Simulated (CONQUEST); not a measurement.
The system is C.

```xyz
4
Lattice="2.5221 0.0000 0.0000 0.0000 2.5221 0.0000 0.0000 0.0000 3.5667" Properties=species:S:1:pos:R:3 pbc="T T T"
C     0.0000    1.2610    0.8917
C     1.2610    0.0000    2.6751
C     0.0000    0.0000    1.7834
C     1.2610    1.2610    0.0000
```

This isn't the form of C at room conditions, which is graphite.

```yaml
Program: CONQUEST 1.3
Task: single point
Functional: PBEsol
Potentials_or_basis: PseudoDojo NC PBEsol, DZP, grid cutoff 120 Ha
k_mesh: 10 × 10 × 8
Occupations: fermi-dirac, width 0.05 eV
Spin: no spin polarisation
```

On this cell: pressure 2.6 GPa; largest force zero by symmetry; band gap on the k mesh 4.14 eV.

The same run follows on a disturbed copy (atoms moved at random, drawn with an rms of 0.05 Å):

```
CELL_PARAMETERS angstrom
2.52207 0.00000 0.00000
0.00000 2.52207 0.00000
0.00000 0.00000 3.56674
ATOMIC_POSITIONS crystal
C 0.00458 0.49736 0.25042
C 0.50458 0.99736 0.75042
C 0.48754 0.49534 0.99394
C 0.98754 0.99534 0.49394
```

Problem. What changes?

Solution. The energy moves by +22.1 meV/atom; pressure 3.1 GPa; largest force 1.748 eV/Å; band gap on the k mesh 3.22 eV.

Forces in eV/Å, atoms in the order of the input:
```
C   -1.548 -0.213 -0.784
C   -1.548 -0.213 -0.784
C    1.548  0.213  0.784
C    1.548  0.213  0.784
```

Caveats: the box holds several primitive cells, so bands are folded and the points are those of the box's own zone; the basis of atomic orbitals isn't converged, which shifts pressures, moduli and gaps; the run breaks the cell's symmetry a little (some runs).

A k mesh can miss the band edges.

Of two timed runs behind this (PBEsol single point), the shorter took 3.5 min of wall time and the longer 3.9 min, on one thread of Intel Xeon Platinum 8375C (Ice Lake). Launch command: `OMP_NUM_THREADS=1 Conquest`. The hosts were shared with other jobs, which can slow a run.
